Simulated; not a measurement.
The system is CrSe2.

```xyz
3
Lattice="3.5281 0.0000 0.0000 -1.7640 3.0554 0.0000 0.0000 0.0000 5.7730" Properties=species:S:1:pos:R:3 pbc="T T T"
Se    0.0000    2.0369    1.4268
Se    1.7640    1.0185    4.3462
Cr    0.0000    0.0000    0.0000
```

The cell comes from a database or a generator and needn't be the stable form of this composition.

```yaml
Program: an electronic-structure code
Task: relaxation of cell and atoms
Functional: RPBE
Potentials_or_basis: built-in PAW
Cutoff: "420 eV (not typed: the program's choice for these potentials)"
k_mesh: 9 × 9 × 5
Occupations: fermi-dirac, width 0.05 eV
Spin: collinear spin, ferromagnetic start
Starting_moments: "[0.0, 0.0, 3.0] μB"
```

At the start: volume 20.74 Å³/atom.

Q: How do energy, volume and symmetry change on relaxing?

A: It ends after 22 steps and the volume is 28.77 Å³/atom (+38.7 %); space group P-3m1 (No. 164, to 0.05 Å); moment 2.19 μB per cell.

Step by step:
```tsv
step	energy change (eV)	largest force (eV/Å)	volume (Å³)
1	0.0000	0.2191	62.23
2	-0.0377	0.1402	67.21
3	-0.0476	0.0258	68.13
4	-0.0540	0.0393	69.43
5	-0.0558	0.0019	70.86
6	-0.0561	0.0029	70.46
7	-0.0675	0.0023	70.46
8	-0.0774	0.0047	72.64
9	-0.0865	0.0086	74.76
10	-0.0890	0.0106	78.08
11	-0.0893	0.0109	77.71
12	-0.0894	0.0097	77.59
13	-0.0894	0.0005	77.63
14	-0.0953	0.0011	77.63
15	-0.0982	0.0028	79.26
16	-0.1004	0.0246	82.18
17	-0.1004	0.0059	83.32
18	-0.1024	0.0055	83.32
19	-0.1027	0.0065	84.48
20	-0.1027	0.0069	86.18
21	-0.1027	0.0061	86.31
22	-0.1032	0.0063	86.31
```

Final structure:
```yaml
crystal:
  lattice:
    - [3.49901, 0.00000, 0.00000]
    - [-1.74951, 3.03024, 0.00000]
    - [0.00000, 0.00000, 8.14070]
  atoms:
    - { symbol: Se, position: [0.33333, 0.66667, 0.18423] }
    - { symbol: Se, position: [0.66667, 0.33333, 0.81577] }
    - { symbol: Cr, position: [0.00000, 0.00000, 0.00000] }
```

Caveat: the volume moved by over 15 %; the plane-wave basis is chosen anew once the cell has moved, so the energies of steps on either side of that aren't comparable; this functional lacks dispersion, which binds the layers, so the pressure and a relaxed spacing across them are unreliable, and here the layers came unbound; a cell with one magnetic atom can't hold antiferromagnetic order, which such compounds often take; the PAW data sets come from PBE, with cores solved anew for the run's functional, which leaves a small shift of forces and pressure.

Run time: the RPBE cell relaxation behind this (3 atoms in its input) took 2.5 min of wall time on 2 threads of Intel Xeon Platinum 8259CL (Skylake/Cascade Lake), with a peak memory of 0.56 GiB. Command: `dft run input.yaml --threads 2 --pin off --max-ram 5632MiB --backend cpu --events-out ev --progress --plain --runs-dir out`. The host was shared, so the time is rough. The program was a development build.
